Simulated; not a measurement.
# Ga: the effect of functional

Ga:

```xyz
2
Lattice="1.4500 -4.0650 0.0000 1.4500 4.0650 0.0000 0.0000 0.0000 3.1700" Properties=species:S:1:pos:R:3 pbc="T T T"
Ga    1.4500    2.9837    2.3775
Ga    1.4500   -2.9837    0.7925
```

This isn't the form of Ga at room conditions, which is orthorhombic.

Alike in all runs:

| Quantity | Value |
| --- | --- |
| Program | unnamed code |
| Task | band structure |
| Potentials or basis | all-electron LAPW, scalar-relativistic |
| Basis error allowed | 0.001 eV/atom |
| k mesh | 10 × 10 × 8 |
| Occupations | fermi-dirac, width 0.05 eV |
| Spin | no spin polarisation |

Task: One run gave: pressure -1.7 GPa; largest force 0.24 eV/Å. Which functional did it use?
A. PBEsol
B. r2SCAN
C. LDA

Result: B.

```tsv
functional	cutoff	pressure (GPa)	largest force (eV/Å)
PBEsol	258 eV (chosen from the basis error)	-2.1	0.21
LDA	258 eV (chosen from the basis error)	-4.0	0.20
r2SCAN	257 eV (chosen from the basis error)	-1.7	0.24
```

Wall-clock times with 2 atoms in the input: PBEsol band structure, 29 s; LDA band structure, 35 s; r2SCAN band structure, 55 s. They ran on one thread of Intel Xeon Platinum 8375C (Ice Lake). Each time covers all that its run computed. The hosts were shared with other jobs. The program was a development build.
